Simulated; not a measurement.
CuO (Tenorite):

```
Cu O
1.0
     2.34185   -1.71130    0.00000
     2.34185    1.71130    0.00000
    -0.85003    0.00000    5.05787
Cu O
2 2
Direct
  0.50000 0.00000 0.50000
  0.00000 0.50000 0.00000
  0.41840 0.58160 0.75000
  0.58160 0.41840 0.25000
```

| Item | Value |
| --- | --- |
| Program | unnamed code |
| Task | single point |
| Functional | PBEsol |
| Potentials or basis | all-electron LAPW, scalar-relativistic |
| Cutoff | 439 eV (chosen from the basis error) |
| Basis error allowed | 0.001 eV/atom |
| k mesh | 10 × 10 × 5 |
| Occupations | fermi-dirac, width 0.05 eV |
| Spin | no spin polarisation |

On this cell: pressure -2.7 GPa; largest force 0.358 eV/Å; band gap on the k mesh none (metal or under the smearing width).

The same run follows on a disturbed copy (atoms moved at random, drawn with an rms of 0.05 Å):

```
CELL_PARAMETERS angstrom
2.34185 -1.71130 0.00000
2.34185 1.71130 0.00000
-0.85003 0.00000 5.05787
ATOMIC_POSITIONS crystal
Cu 0.50631 0.99109 0.50005
Cu 0.99695 0.51187 0.00777
O 0.41258 0.58217 0.75430
O 0.57936 0.40935 0.25162
```

Task: What does the disturbed cell give?

Result: The energy (extrapolated to zero smearing) moves by +5.4 meV/atom; pressure -3.0 GPa; largest force 0.491 eV/Å; band gap on the k mesh none (metal or under the smearing width).

Forces on the atoms (eV/Å):
```
Cu  -0.046  0.139  0.375
Cu  -0.188  0.005 -0.329
O    0.096 -0.471 -0.098
O    0.138  0.327  0.051
```

Stress tensor (GPa, compression positive):
```
-3.29 -0.17 -0.84
-0.17 -0.59 -0.44
-0.84 -0.44 -5.04
```

Caveats: the run has no spin polarisation; semilocal functionals often make such compounds metallic where correlation or magnetic order opens a gap, which also shifts bond lengths.

Of two timed runs behind this (PBEsol single point; inputs of 4 atoms), the shorter took 46 s of wall time and the longer 2.9 min, on 2 threads of Arm Neoverse V2. Launch command: `dft run input.yaml --threads 2 --pin off --max-ram 8192MiB --backend cpu --events-out ev --progress --plain --runs-dir out`. The hosts were shared with other jobs. The program was a development build.
